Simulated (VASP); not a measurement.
Write the native input for VASP 6.6.1 that does the following.

```yaml
Task: band structure
Functional: PBE
Potentials_or_basis: VASP PAW PBE potentials, release 64 (Rb_sv, Bi_d)
Cutoff: 520 eV
k_mesh: 8 × 8 × 8
Occupations: methfessel-paxton, width 0.1 eV
Spin: spin-orbit coupling, no magnetisation
Further_INCAR_settings: ALGO = Normal; EDIFF = 1e-06
```

The structure of RbBi2 lies in POSCAR:

```
RbBi2                                   
1.0
    0.0000000000      4.7575360877      4.7575360877
    4.7575360877     -0.0000000000      4.7575360877
    4.7575360877      4.7575360877     -0.0000000000
  Rb              Bi            
     2     4
Direct
     0.5000000000000000    0.5000000000000000    0.5000000000000000
     0.7500000000000000    0.7500000000000000    0.7500000000000000
     0.6250000000000000    0.1250000000000000    0.1250000000000000
     0.1250000000000000    0.1250000000000000    0.1250000000000000
     0.1250000000000000    0.1250000000000000    0.6250000000000000
     0.1250000000000000    0.6250000000000000    0.1250000000000000
```

The cell is a database's computed one.

The input as run:

INCAR

```
ALGO = Normal
EDIFF = 1E-6
ENCUT = 520
GGA = PE
GGA_COMPAT = False
ISIF = 2
ISMEAR = 1
KPAR = 4
LASPH = True
LCHARG = False
LORBIT = 11
LREAL = False
LSORBIT = True
LWAVE = False
MAGMOM = 0 0 0 0 0 0 0 0 0 0 0 0 0 0 0 0 0 0
NELM = 80
PREC = Accurate
SIGMA = 0.1
```

KPOINTS

```
k-points
0
Gamma
  8 8 8
```

KPOINTS_OPT

```
explicit points
202
Reciprocal
 0.0000000000  0.0000000000  0.0000000000 1
 0.0555555556  0.0000000000  0.0555555556 1
 0.1111111111  0.0000000000  0.1111111111 1
 0.1666666667  0.0000000000  0.1666666667 1
 0.2222222222  0.0000000000  0.2222222222 1
 0.2777777778  0.0000000000  0.2777777778 1
[... 194 lines left out ...]
 0.4810878700  0.0189121300  0.5000000000 1
 0.5189121300 -0.0189121300  0.5000000000 1
```

Potentials or basis: VASP PAW PBE potentials, release 64 (Rb_sv, Bi_d).

Run with:

```sh
$ cat potpaw_PBE.64/Rb_sv/POTCAR potpaw_PBE.64/Bi_d/POTCAR > POTCAR
$ mpirun -np 4 vasp_ncl > vasp.out
```

Results of the run:

The pressure is 2.3 GPa and the valence electrons inside the program's atomic spheres are Rb 7.32; Bi 12.81.

Run time: 31 min on 4 MPI ranks on Intel(R) Xeon(R) 6975P-C (Granite Rapids), with other jobs on the host, peak memory 1.6 GiB a rank.
